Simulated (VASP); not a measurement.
# Be2C in VASP: further runs

Runs on Be2C. Level: PBE. Tasks: single point.

All numbers are computed with VASP 6.6.1; they aren't measurements. Logs are shortened: lines on timing, memory, paths and dates and some standing lists are left out, and cuts for length are marked.

### Step 1. The structure

The cell holds a slab with vacuum, 9 atoms: a = 3.062 Å, b = 3.062 Å, c = 11.412 Å, α = 90.00°, β = 90.00°, γ = 90.00°.

### Step 2. Single point, PBE

Contents of INCAR:

```
ALGO = Normal
DIPOL = 0.5 0.5 0.516
EDIFF = 1E-7
ENCUT = 520
GGA = PE
IDIPOL = 3
ISIF = 2
ISMEAR = 1
LASPH = True
LCHARG = False
LDIPOL = True
LREAL = False
LWAVE = False
NBANDS = 22
NELM = 100
PREC = Accurate
SIGMA = 0.1
```

Contents of KPOINTS:

```
k-points
0
Gamma
  5 5 1
```

Contents of POSCAR:

```
Be2C
1.0
    3.0617723625      0.0000000000      0.0000000000
    0.0000000000      3.0617723625      0.0000000000
    0.0000000000      0.0000000000     11.4125000000
Be C
6 3
Direct
    0.0000000000      0.5000000000      0.3577217963
    0.5000000000      0.0000000000      0.3577217963
    0.5000000000      0.0000000000      0.5474260679
    0.0000000000      0.5000000000      0.5474260679
    0.0000000000      0.5000000000      0.7371303395
    0.5000000000      0.0000000000      0.7371303395
    0.0000000000      0.0000000000      0.2628696605
    0.5000000000      0.5000000000      0.4525739321
    0.0000000000      0.0000000000      0.6422782037
```

Potentials or basis: VASP PAW PBE potentials, release 64 (Be, C).

Run with:

```sh
cat potpaw_PBE.64/Be/POTCAR potpaw_PBE.64/C/POTCAR > POTCAR
mpirun -np 1 vasp_std > vasp.out
```

OUTCAR:

```text
EDIFF = 1E-7
   ENCUT = 520
   GGA = PE
   ISIF = 2
   ISMEAR = 1
   LASPH = True
   LREAL = False
   NELM = 100
   PREC = Accurate

 ion  position               nearest neighbor table
   1  0.000  0.500  0.358-   7 1.87   7 1.87   8 1.87   8 1.87   4 2.16   2 2.16   2 2.16   2 2.16
                             2 2.16
   2  0.500  0.000  0.358-   7 1.87   7 1.87   8 1.87   8 1.87   3 2.16   1 2.16   1 2.16   1 2.16
                             1 2.16
   3  0.500  0.000  0.547-   8 1.87   8 1.87   9 1.87   9 1.87   2 2.16   6 2.16   4 2.16   4 2.16
                             4 2.16   4 2.16
   4  0.000  0.500  0.547-   8 1.87   8 1.87   9 1.87   9 1.87   1 2.16   5 2.16   3 2.16   3 2.16
                             3 2.16   3 2.16
   5  0.000  0.500  0.737-   9 1.87   9 1.87   4 2.16   6 2.16   6 2.16   6 2.16   6 2.16
   6  0.500  0.000  0.737-   9 1.87   9 1.87   3 2.16   5 2.16   5 2.16   5 2.16   5 2.16
   7  0.000  0.000  0.263-   1 1.87   2 1.87   1 1.87   2 1.87
   8  0.500  0.500  0.453-   3 1.87   4 1.87   3 1.87   4 1.87   2 1.87   1 1.87   1 1.87   2 1.87

   9  0.000  0.000  0.642-   5 1.87   6 1.87   5 1.87   6 1.87   4 1.87   3 1.87   3 1.87   4 1.87

  LATTYP: Found a simple tetragonal cell.
 ALAT       =     3.0617723625
 C/A-ratio  =     3.7274162311

  Lattice vectors:

 A1 = (   3.0617723625,   0.0000000000,   0.0000000000)
 A2 = (   0.0000000000,   3.0617723625,   0.0000000000)
 A3 = (   0.0000000000,   0.0000000000,  11.4125000000)

Analysis of symmetry for initial positions (statically):
=====================================================================
 Subroutine PRICEL returns:
 Original cell was already a primitive cell.

 Routine SETGRP: Setting up the symmetry group for a
 simple tetragonal supercell.

 Subroutine GETGRP returns: Found  8 space group operations
 (whereof  8 operations were pure point group operations)
 out of a pool of 16 trial point group operations.

The static configuration has the point symmetry C_4v.

Analysis of symmetry for dynamics (positions and initial velocities):
=====================================================================
 Subroutine PRICEL returns:
 Original cell was already a primitive cell.

 Routine SETGRP: Setting up the symmetry group for a
 simple tetragonal supercell.

 Subroutine GETGRP returns: Found  8 space group operations
 (whereof  8 operations were pure point group operations)
 out of a pool of 16 trial point group operations.

The dynamic configuration has the point symmetry C_4v.
[... 108 lines left out ...]
   EFERMI =   0.00;   METHOD = LEGACY
   ISMEAR =     1;   SIGMA  =   0.10  broadening in eV -4-tet -1-fermi 0-gaus
   EFERMI_NEDOS =   21; number of points for ismear=-14 and -15
   IALGO  =     38    algorithm
   IMIX   =      4    mixing-type and parameters
     AMIX     =   0.40;   BMIX     =  1.00
     AMIX_MAG =   1.60;   BMIX_MAG =  1.00
  volume/ion in A,a.u.               =      11.89        80.22
  Fermi-wavevector in a.u.,A,eV,Ry     =   0.994725  1.879758 13.462664  0.989478
  Thomas-Fermi vector in A             =   2.126696
   LORBIT       =      0    0 simple, 1 ext, 2 COOP (PROOUT), +10 PAW based schemes
   GGA     = PE    functional components
   LHFCALC =     F    Hartree Fock is set to
   AEXX    =    0.0000 exact exchange contribution
   IVDW    =     0    specifies the selected vdW correction
   LEPSILON=     F    determine dielectric tensor
   LRPA    =     F    only Hartree local field effects (RPA)
 non-spin polarized calculation
 Methfessel and Paxton  Order N= 1 SIGMA  =   0.10
  energy-cutoff  :      520.00
  volume of cell :      106.99
 maximum number of plane-waves:      2895
 NGX is ok and might be reduce to    24
   NGX = 11   NGY = 11   NGZ = 43

 number of electron      24.0000000 magnetization

 dipolmoment           0.000000      0.000000     -0.106996 electrons x Angstroem

 Free energy of the ion-electron system (eV)
  ---------------------------------------------------
  ext. energy  EPLUGINS =         0.00000000
  ---------------------------------------------------
  free energy    TOTEN  =       -46.12967139 eV

  energy without entropy =      -46.12512035  energy(sigma->0) =      -46.12815438

 E-fermi :   1.9528     XC(G=0):  -8.1322

 val. band max:        1.8511188713   @ k =   0.4000   0.0000   0.0000
 cond. band min:       1.9731972019   @ k =   0.0000   0.0000   0.0000
 fundamental gap:      0.1220783306
 Fermi energy:         1.9528222714

 k-point     1 :       0.0000    0.0000    0.0000
  band No.  band energies     occupation
      1     -12.8339      2.00000
      2     -11.3063      2.00000
      3      -8.5930      2.00000
      4      -4.4203      2.00000
      5      -2.4251      2.00000
      6      -2.4251      2.00000
[... 139 lines left out ...]
     21      10.9572      0.00000
     22      11.3945      0.00000

------------------------ aborting loop because EDIFF is reached ----------------------------------------

 vacuum level on the upper side and lower side of the slab       (xc-potential included)        -2.943         0.196

  FORCE on cell =-STRESS in cart. coord.  units (eV):
  Direction    XX          YY          ZZ          XY          YZ          ZX
  --------------------------------------------------------------------------------------
  -------------------------------------------------------------------------------------
  Total       -2.5962023     -2.5962023     -2.2633151      0.0000000      0.0000000     -0.0000000
  in kB      -38.8796662    -38.8796662    -33.8944837      0.0000000      0.0000000     -0.0000000
  external PRESSURE =     -37.2179387 kB  Pullay stress =       0.0000000 kB

 VOLUME and BASIS-vectors are now :
 -----------------------------------------------------------------------------
  energy-cutoff  :      520.00
  volume of cell :      106.99
      direct lattice vectors                 reciprocal lattice vectors
     3.061772363  0.000000000  0.000000000     0.326608213  0.000000000  0.000000000
     0.000000000  3.061772363  0.000000000     0.000000000  0.326608213  0.000000000
     0.000000000  0.000000000 11.412500000     0.000000000  0.000000000  0.087623220

 POSITION                                       TOTAL-FORCE (eV/Angst)
 -----------------------------------------------------------------------------------
      0.00000      1.53089      4.08250         0.000000      0.000000     -1.226389
      1.53089      0.00000      4.08250         0.000000      0.000000     -1.226389
      1.53089      0.00000      6.24750         0.000000      0.000000      0.002683
      0.00000      1.53089      6.24750         0.000000      0.000000      0.002683
      0.00000      1.53089      8.41250         0.000000      0.000000     -0.151278
      1.53089      0.00000      8.41250         0.000000      0.000000     -0.151278
      0.00000      0.00000      3.00000         0.000000     -0.000000      2.106482
      1.53089      1.53089      5.16500         0.000000     -0.000000      0.381630
      0.00000      0.00000      7.33000        -0.000000      0.000000      0.261856
 -----------------------------------------------------------------------------------
    total drift:                                0.000000      0.000000     -0.012278

  FREE ENERGIE OF THE ION-ELECTRON SYSTEM (eV)
  ---------------------------------------------------
  free  energy   TOTEN  =       -46.1296713872 eV

  energy  without entropy=      -46.1251203516  energy(sigma->0) =      -46.12815438

 vacuum level on the upper side and lower side of the slab         5.028         8.264
```

OSZICAR:

```text
N       E                     dE             d eps       ncg     rms          rms(c)
DAV:   1     0.756321811344E+02    0.75632E+02   -0.10335E+04   264   0.927E+02
DAV:   2    -0.400622918912E+02   -0.11569E+03   -0.11150E+03   362   0.192E+02
DAV:   3    -0.492285237624E+02   -0.91662E+01   -0.90207E+01   344   0.490E+01
DAV:   4    -0.495529487829E+02   -0.32443E+00   -0.32307E+00   368   0.103E+01
DAV:   5    -0.495614249527E+02   -0.84762E-02   -0.84751E-02   356   0.159E+00    0.874E+00
DAV:   6    -0.465012784797E+02    0.30601E+01   -0.17707E+01   346   0.138E+01    0.317E+00
DAV:   7    -0.462349259432E+02    0.26635E+00   -0.24746E+00   312   0.778E+00    0.231E+00
DAV:   8    -0.461749613772E+02    0.59965E-01   -0.28024E-01   354   0.301E+00    0.137E+00
DAV:   9    -0.461297594693E+02    0.45202E-01   -0.16349E-01   352   0.242E+00    0.312E-01
DAV:  10    -0.461267404868E+02    0.30190E-02   -0.25460E-02   348   0.990E-01    0.190E-01
DAV:  11    -0.461286567465E+02   -0.19163E-02   -0.12702E-02   330   0.643E-01    0.124E-01
DAV:  12    -0.461288778495E+02   -0.22110E-03   -0.29941E-03   316   0.330E-01    0.816E-02
DAV:  13    -0.461297674943E+02   -0.88964E-03   -0.23240E-03   270   0.225E-01    0.414E-02
DAV:  14    -0.461296969694E+02    0.70525E-04   -0.20304E-04   352   0.763E-02    0.193E-02
DAV:  15    -0.461296724523E+02    0.24517E-04   -0.86272E-05   324   0.500E-02    0.713E-03
DAV:  16    -0.461296717358E+02    0.71651E-06   -0.85004E-06   400   0.176E-02    0.350E-03
DAV:  17    -0.461296713984E+02    0.33742E-06   -0.28735E-06   324   0.893E-03    0.135E-03
DAV:  18    -0.461296713872E+02    0.11145E-07   -0.20876E-07   280   0.242E-03
   1 F= -.46129671E+02 E0= -.46128154E+02  d E =-.455104E-02
```

It took 24 s on 1 thread of AMD EPYC 7R13 (Zen 3), shared host; peak memory 0.17 GiB.

Results:

| Property | Result |
| --- | --- |
| Free energy | -46.1297 eV |
| Largest force | 2.106 eV/Å |
| Band gap on the k mesh | none (metal or under the smearing width) |

Forces on the atoms (eV/Å):
```
Be   0.000  0.000 -1.226
Be   0.000  0.000 -1.226
Be   0.000  0.000  0.003
Be   0.000  0.000  0.003
Be   0.000  0.000 -0.151
Be   0.000  0.000 -0.151
C    0.000  0.000  2.106
C    0.000  0.000  0.382
C    0.000  0.000  0.262
```

Caveat: the k mesh is coarse (spacing up to 0.41 Å⁻¹), so the values aren't converged.

### Step 3. Single point, PBE

This run uses another cell than the first one, of 16.05 Å³/atom, 1.350 times its volume.

Contents of INCAR:

```
SYSTEM = Be2C
  ALGO = Normal
  DIPOL = 0.5 0.5 0.512
  EDIFF = 1E-7
  ENCUT = 520
  GGA = PE
  IDIPOL = 3
  ISIF = 2
  ISMEAR = 1
  LASPH = .TRUE.
  LCHARG = .FALSE.
  LDIPOL = .TRUE.
  LREAL = .FALSE.
  LWAVE = .FALSE.
  NBANDS = 22
  NELM = 100
  PREC = Accurate
  SIGMA = 0.1
```

Contents of KPOINTS:

```
k-points
0
G
  5 5 1
  0 0 0
```

Contents of POSCAR:

```
Be2C
1.0
    3.0617723625      0.0000000000      0.0000000000
    0.0000000000      3.0617723625      0.0000000000
    0.0000000000      0.0000000000     15.4125000000
Be C
6 3
Direct
    0.0000000000      0.5000000000      0.3946472019
    0.5000000000      0.0000000000      0.3946472019
    0.5000000000      0.0000000000      0.5351175994
    0.0000000000      0.5000000000      0.5351175994
    0.0000000000      0.5000000000      0.6755879968
    0.5000000000      0.0000000000      0.6755879968
    0.0000000000      0.0000000000      0.3244120032
    0.5000000000      0.5000000000      0.4648824006
    0.0000000000      0.0000000000      0.6053527981
```

Potentials or basis: VASP PAW PBE potentials, release 64 (Be, C).

Run with:

```sh
cat potpaw_PBE.64/Be/POTCAR potpaw_PBE.64/C/POTCAR > POTCAR
mpirun -np 1 vasp_std > vasp.out
```

It took 44 s on 1 thread of AMD EPYC 7R13 (Zen 3), shared host; peak memory 0.2 GiB.

It converged, with:

```
Free energy            : -46.1357 eV
Largest force          : 2.094 eV/Å
Band gap on the k mesh : none (metal or under the smearing width)
```

Forces in eV/Å, atoms in the order of the input:
```
Be   0.000  0.000 -1.231
Be   0.000  0.000 -1.231
Be   0.000  0.000 -0.008
Be   0.000  0.000 -0.008
Be   0.000  0.000 -0.156
Be   0.000  0.000 -0.156
C    0.000  0.000  2.094
C    0.000  0.000  0.409
C    0.000  0.000  0.287
```

Levels at points of the mesh, in eV from the Fermi level:
```
           k point  band 9  band 10  band 11  band 12  band 13  band 14  band 15  band 16
(0.00, 0.00, 0.00)   -2.56    -1.06     0.05     0.31     0.31     2.08     4.24     4.29
```

Caveat: the k mesh is coarse (spacing up to 0.41 Å⁻¹), so the values aren't converged.
